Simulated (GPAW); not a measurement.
OsRu in GPAW: convergence with plane-wave cutoff (eV)

Input of the first run (plane-wave cutoff (eV) 200); the others differ in this setting and in those tied to it:

run.py

```python
from ase import Atoms
from ase.dft.bandgap import bandgap
from ase.io import write
from ase.units import GPa
from gpaw import GPAW, PW

atoms = Atoms(['Os', 'Ru'],
              cell=[[2.7270104592, 0.0, 0.0],
                    [-1.3635052296, 2.3616603341, 0.0],
                    [0.0, 0.0, 4.30032006]],
              scaled_positions=[[0.3333333333, 0.6666666667, 0.5],
                                [0.0, 0.0, 0.0]],
              pbc=True)

calc = GPAW(mode=PW(200),
            xc='PBE',
            kpts={'size': (8, 8, 5), 'gamma': True},
            occupations={'name': 'fermi-dirac', 'width': 0.05},
            nbands=28,
            convergence={'density': 1e-05, 'energy': 1e-05},
            maxiter=100,
            txt='gpaw.txt')
atoms.calc = calc
energy = atoms.get_potential_energy()
forces = atoms.get_forces()
stress = atoms.get_stress()
calc.write('gs.gpw')
write('result.traj', atoms)
print(f'Energy: {energy:.6f} eV')
print('Forces (eV/A):')
print(forces.round(4))
print('Stress (GPa):', (stress / GPa).round(3))
print('Fermi level:', round(calc.get_fermi_level(), 4), 'eV')
print(f'Gap: {bandgap(calc)[0]:.4f} eV, direct: {bandgap(calc, direct=True)[0]:.4f} eV')
```

Potentials or basis: GPAW PAW data sets (gpaw-data 1.2.1), pw.

The run is started by

```bash
$ OMP_NUM_THREADS=1 python run.py
```

The cell comes from a database or a generator and needn't be the stable form of this composition.

Hardware: 1 thread of Arm Neoverse V1, with other jobs on the host.

Question: The values tried are 200, 250, 300, 350, 400, 500, 600, 800, 1000, loosest first. From which on does the energy stay within 1 meV/atom of the tightest run that finished?

Answer: From 800 on.

| plane-wave cutoff (eV) | energy less the tightest run, at zero smearing (meV/atom) | pressure (GPa) | SCF cycles | CPU time (s) | peak memory (GiB) |
| --- | --- | --- | --- | --- | --- |
| 200 | 670.83 | -2.82 | 11 | 6.9 | 0.12 |
| 250 | 506.47 | -5.10 | 11 | 7.5 | 0.13 |
| 300 | 319.73 | -6.53 | 11 | 9.1 | 0.13 |
| 350 | 156.96 | -4.06 | 11 | 9.1 | 0.13 |
| 400 | 62.82 | -0.60 | 11 | 11 | 0.14 |
| 500 | 10.78 | 2.08 | 11 | 15 | 0.15 |
| 600 | 2.13 | 2.61 | 11 | 16 | 0.15 |
| 800 | 0.06 | 2.76 | 11 | 28 | 0.17 |
| 1000 | 0.00 | 2.76 | 11 | 27 | 0.19 |

Against the tightest run, the pressure stays within 0.1 GPa from 800 on. The tightest run that finished is the yardstick and may itself not be fully converged.

Spin-orbit coupling is left out, which matters for the levels of Os.
